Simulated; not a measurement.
**Ta2N: a listed cell, distorted in several ways**

A set of self-consistent runs on Ta2N under random distortions, swapped elements, distortions that keep the symmetry, to map its energy surface near the listed cell.

Computed with an electronic-structure code (DFT PBE, scalar-relativistic, plane waves, PAW, unless a step's input says otherwise).

## (1) Starting point

It takes space group P-3m1 (No. 164, trigonal). Conventional cell: a = 3.113 Å, b = 3.113 Å, c = 4.870 Å, α = 90.00°, β = 90.00°, γ = 120.00°. Around Ta (site symmetry 3m) lie 3 N at 2.18 Å. Around N (site symmetry -3m) lie 6 Ta at 2.18 Å.

As a file:

```
CELL_PARAMETERS angstrom
3.11286 0.00000 0.00000
-1.55643 2.69582 0.00000
0.00000 0.00000 4.86984
ATOMIC_POSITIONS crystal
Ta 0.66667 0.33333 0.74529
Ta 0.33333 0.66667 0.25471
N 0.00000 0.00000 0.00000
```

The structure comes from the Materials Project (structure only).

## (2) Substitution of an element, cell strained: Ta → Nb, first probe

What differs from the listed cell: Nb takes all sites of Ta, and lengths are scaled by 0.982 as a first guess of the size; strain xx, yy, zz, yz, xz, xy = -2.9, -2.9, -4.4, +0.0, +0.0, +0.0 %; atoms moved by 0.15 Å root mean square, at most 0.18 Å.

Contents of input.yaml:

```yaml
crystal:
  lattice:
    - [2.9706167319, 0.0, 0.0]
    - [-1.485308366, 2.5726295547, 0.0]
    - [0.0, 0.0, 4.57554165]
  atoms:
    - { symbol: Nb, position: [0.6666666667, 0.3333333333, 0.7075646204] }
    - { symbol: Nb, position: [0.3333333333, 0.6666666667, 0.2924353796] }
    - { symbol: "N", position: [0.0, 0.0, 0.0] }
basis:
  ecutwfc: 420
kpoints:
  mp_grid: { grid: [9, 9, 4] }
hamiltonian:
  xc: pbe
scf:
  occupations: { method: gaussian, width: 0.1 }
output:
  forces: true
  stress: true
  eigenvalues: true
```

Log (excerpt; [...] marks lines left out):

```text
[...]
SCF converged after 7 iterations
Free energy (F): -9488.968248 eV
[...]
E sigma→0 (E₀):  -9488.964306 eV
Entropy (-TS):   -0.007883 eV (-2.628 meV/atom)
Fermi energy:    21.897710 eV
[...]
--- Forces (eV/Å), atoms counted from 1 ---
  atom   1  Nb     0.00000000    -0.00000000     6.11782295
  atom   2  Nb    -0.00000000     0.00000000    -6.11782295
  atom   3  N      0.00000000    -0.00000000     0.00000000
[...]
--- Stress (GPa, compression-positive) ---
       49.836391      -0.000000       0.000000
       -0.000000      49.836391      -0.000000
        0.000000      -0.000000      66.365219
  P = ⅓ Tr σ = 55.3460 GPa (553.460 kbar)
--- Band table (eV; the first three rows and the last of 43) ---
  k-point 0: bands = ["-33.4861", "-32.9008", "-10.6324", "-9.0730", "-9.0730", "-8.5981", "-8.5981", "-8.4624", "5.4279", "14.4433", "17.0649", "17.0649", "18.8628", "20.6504", "20.6504", "20.8837", "21.6996", "21.6996", "22.1328", "23.0773"]
[...]
```

It took 1.5 s on 1 thread of an Arm CPU, shared host; peak memory 0.29 GiB.

## (3) Substitution of an element, cell strained: Ta → Nb

input.yaml, as its differences from that of step 2:

```diff
@@ -12,3 +12,3 @@
 kpoints:
-  mp_grid: { grid: [9, 9, 4] }
+  mp_grid: { grid: [18, 18, 10] }
 hamiltonian:
@@ -21 +21,2 @@
   eigenvalues: true
+  populations: true
```

Log (excerpt; [...] marks lines left out):

```text
Warning: RAYON_NUM_THREADS=1 ignored (pool sized by the plan → 1); use --threads N
[...]
Pseudopotentials: kind: paw
Pseudopotential: Nb, paw, valence charge 13, recommended cutoff 420 eV (normal), Nb.paw
Pseudopotential: N, paw, valence charge 5, recommended cutoff 420 eV (normal), N.paw
Functional definition: PBE
[...]
Crystal: 3 atoms, lattice volume = 34.968 Å³
Basis set: ecut = 420 eV, 675 PW (Γ), exchange–correlation on 40×40×64 points (8 copies of the dense FFT grid, shifted against one another)
Bands: 20, of which v1, the nominal top of the filled ones, is band 16 counted from 1 (15 counted from 0)
Symmetry: 12 space group operations
Space group: P-3m1 (ITA 164), of the structure as read, at distance tolerance 3.3e-5 Å
k-points: 330 of 3240
[...]
SCF iter   1: F=—  HF=-9488.980709 eV  |F-HF|=—  |Δ(HF+E_count)|=         —  Δρ=1.13e-2  dr2=4.94e-2  ethr=1.77e-3  ⟨swp⟩=5.1  Hψ=29524  notcnv=0
[...]
Free energy (F): -9488.972104 eV
[...]
E sigma→0 (E₀):  -9488.968842 eV
Entropy (-TS):   -0.006524 eV (-2.175 meV/atom)
Fermi energy:    21.870319 eV
[...]
--- Forces (eV/Å), atoms counted from 1 ---
  atom   1  Nb     0.00000000    -0.00000000     5.87082557
  atom   2  Nb    -0.00000000     0.00000000    -5.87082557
  atom   3  N      0.00000000     0.00000000     0.00000000
[...]
--- Stress (GPa, compression-positive) ---
       50.571532      -0.000000       0.000000
       -0.000000      50.571532      -0.000000
        0.000000      -0.000000      64.496755
  P = ⅓ Tr σ = 55.2133 GPa (552.133 kbar)
--- Band table (eV; the first three rows and the last of 330) ---
  k-point 0: bands = ["-33.4804", "-32.8953", "-10.6268", "-9.0682", "-9.0682", "-8.5934", "-8.5934", "-8.4562", "5.4283", "14.4455", "17.0645", "17.0645", "18.8687", "20.6553", "20.6553", "20.8882", "21.7041", "21.7041", "22.1348", "23.0787"]
[...]
--- Löwdin populations: 3 sites ---
  site symbol       q [e]
     0     Nb     12.6699
     1     Nb     12.6699
     2      N      5.5337
  spilling = 0.004076 (of n_electrons = 31.000000)
```

Run time: 12 s. Hardware: 1 thread of an Arm CPU, shared host; peak memory 0.43 GiB.

By site:

```tsv
atom	Löwdin electrons
Nb1	12.67
Nb2	12.67
N3	5.53
```

## (4) A change within the space group

What differs from the listed cell: strain xx, yy, zz, yz, xz, xy = -2.5, -2.5, -1.0, +0.0, +0.0, +0.0 %; atoms moved by 0.03 Å root mean square, at most 0.04 Å.

Contents of input.yaml:

```yaml
crystal:
  lattice:
    - [3.0361605985, 0.0, 0.0]
    - [-1.5180802992, 2.6293922082, 0.0]
    - [0.0, 0.0, 4.8228957328]
  atoms:
    - { symbol: Ta, position: [0.6666666667, 0.3333333333, 0.7377441241] }
    - { symbol: Ta, position: [0.3333333333, 0.6666666667, 0.2622558759] }
    - { symbol: "N", position: [0.0, 0.0, 0.0] }
basis:
  ecutwfc: 420
kpoints:
  mp_grid: { grid: [15, 15, 10] }
hamiltonian:
  xc: pbe
scf:
  occupations: { method: gaussian, width: 0.1 }
output:
  forces: true
  stress: true
  eigenvalues: true
```

Log (excerpt; [...] marks lines left out):

```text
Warning: RAYON_NUM_THREADS=1 ignored (pool sized by the plan → 1); use --threads N
[...]
[... 1 set-up line as earlier in the session ...]
Pseudopotential: Ta, paw, valence charge 13, recommended cutoff 420 eV (normal), Ta.paw
[... 2 set-up lines as earlier in the session ...]
[...]
Crystal: 3 atoms, lattice volume = 38.502 Å³
Basis set: ecut = 420 eV, 749 PW (Γ), exchange–correlation on 48×48×72 points (8 copies of the dense FFT grid, shifted against one another)
Bands: 20, of which v1, the nominal top of the filled ones, is band 16 counted from 1 (15 counted from 0)
[... 1 set-up line as earlier in the session ...]
Space group: P-3m1 (ITA 164), of the structure as read, at distance tolerance 3.4e-5 Å
k-points: 238 of 2250
[...]
SCF iter   1: F=—  HF=-20250.796074 eV  |F-HF|=—  |Δ(HF+E_count)|=         —  Δρ=5.25e-3  dr2=1.11e-2  ethr=1.77e-3  ⟨swp⟩=5.2  Hψ=21235  notcnv=0
[...]
SCF iter   6: F=-20250.794003 eV  HF=-20250.794003 eV  |F-HF|=1.35e-8  |Δ(HF+E_count)|=   1.19e-7  Δρ=1.32e-5  dr2=5.30e-8  ethr=3.23e-10  ⟨swp⟩=4.7  Hψ=19839  notcnv=0
[...]
SCF converged after 6 iterations
Free energy (F): -20250.794003 eV
[...]
E sigma→0 (E₀):  -20250.790988 eV
Entropy (-TS):   -0.006030 eV (-2.010 meV/atom)
Fermi energy:    20.895897 eV
[...]
--- Forces (eV/Å), atoms counted from 1 ---
  atom   1  Ta     0.00000000     0.00000000     0.70097615
  atom   2  Ta    -0.00000000    -0.00000000    -0.70097615
  atom   3  N      0.00000000    -0.00000000     0.00000000
[...]
--- Stress (GPa, compression-positive) ---
       15.315415      -0.000000       0.000000
       -0.000000      15.315415       0.000000
        0.000000       0.000000      16.695420
  P = ⅓ Tr σ = 15.7754 GPa (157.754 kbar)
--- Band table (eV; the first three rows and the last of 238) ---
  k-point 0: bands = ["-47.5536", "-47.4531", "-14.7549", "-13.8340", "-13.8340", "-13.6856", "-13.6856", "-13.6013", "3.2918", "12.2745", "14.9620", "14.9620", "15.8482", "20.1004", "20.6285", "20.6285", "20.9204", "21.4247", "21.4247", "21.8978"]
[...]
```

Wall time 7.1 s (1 thread of an Arm CPU, shared host); peak memory 0.41 GiB.

## (5) A distortion that keeps the symmetry

What differs from the listed cell: strain xx, yy, zz, yz, xz, xy = +2.4, +2.4, +5.4, +0.0, +0.0, +0.0 %; atoms moved by 0.06 Å root mean square, at most 0.07 Å.

Contents of input.yaml:

```yaml
crystal:
  lattice:
    - [3.1869164812, 0.0, 0.0]
    - [-1.5934582406, 2.7599506325, 0.0]
    - [0.0, 0.0, 5.1317897474]
  atoms:
    - { symbol: Ta, position: [0.6666666667, 0.3333333333, 0.7603787519] }
    - { symbol: Ta, position: [0.3333333333, 0.6666666667, 0.2396212481] }
    - { symbol: "N", position: [0.0, 0.0, 0.0] }
basis:
  ecutwfc: 420
kpoints:
  mp_grid: { grid: [15, 15, 10] }
hamiltonian:
  xc: pbe
scf:
  occupations: { method: gaussian, width: 0.1 }
output:
  forces: true
  stress: true
  eigenvalues: true
  populations: true
```

Log (excerpt; [...] marks lines left out):

```text
Warning: RAYON_NUM_THREADS=1 ignored (pool sized by the plan → 1); use --threads N
[...]
[... 4 set-up lines as earlier in the session ...]
[...]
Crystal: 3 atoms, lattice volume = 45.138 Å³
Basis set: ecut = 420 eV, 881 PW (Γ), exchange–correlation on 48×48×72 points (8 copies of the dense FFT grid, shifted against one another)
Bands: 20, of which v1, the nominal top of the filled ones, is band 16 counted from 1 (15 counted from 0)
[... 1 set-up line as earlier in the session ...]
Space group: P-3m1 (ITA 164), of the structure as read, at distance tolerance 3.6e-5 Å
k-points: 238 of 2250
[...]
SCF iter   1: F=—  HF=-20250.523668 eV  |F-HF|=—  |Δ(HF+E_count)|=         —  Δρ=5.29e-3  dr2=1.09e-2  ethr=1.77e-3  ⟨swp⟩=5.0  Hψ=21195  notcnv=0
[...]
Free energy (F): -20250.522376 eV
[...]
E sigma→0 (E₀):  -20250.519004 eV
Entropy (-TS):   -0.006743 eV (-2.248 meV/atom)
Fermi energy:    17.498657 eV
[...]
--- Forces (eV/Å), atoms counted from 1 ---
  atom   1  Ta     0.00000000     0.00000000    -0.71943552
  atom   2  Ta     0.00000000    -0.00000000     0.71943552
  atom   3  N      0.00000000     0.00000000     0.00000000
[...]
--- Stress (GPa, compression-positive) ---
      -17.042946       0.000000       0.000000
        0.000000     -17.042946      -0.000000
        0.000000      -0.000000     -24.586220
  P = ⅓ Tr σ = -19.5574 GPa (-195.574 kbar)
--- Band table (eV; the first three rows and the last of 238) ---
  k-point 0: bands = ["-51.3195", "-51.2732", "-18.1524", "-17.6322", "-17.6322", "-17.5509", "-17.5509", "-17.4842", "0.3466", "9.4053", "11.4845", "11.4845", "12.6983", "16.7902", "17.1235", "17.1235", "17.9894", "17.9894", "18.0890", "18.9502"]
[...]
--- Löwdin populations: 3 sites ---
  site symbol       q [e]
     0     Ta     12.5434
     1     Ta     12.5434
     2      N      5.6815
  spilling = 0.007475 (of n_electrons = 31.000000)
```

Run time: 9.5 s. Hardware: 1 thread of an Arm CPU, shared host; peak memory 0.42 GiB.

Site by site:

```tsv
atom	Löwdin electrons
Ta1	12.54
Ta2	12.54
N3	5.68
```

The Löwdin counts miss 0.23 of the 31 electrons, which the atomic orbitals do not span, so they are no charges.

(Part 1 of 2 ends here.)
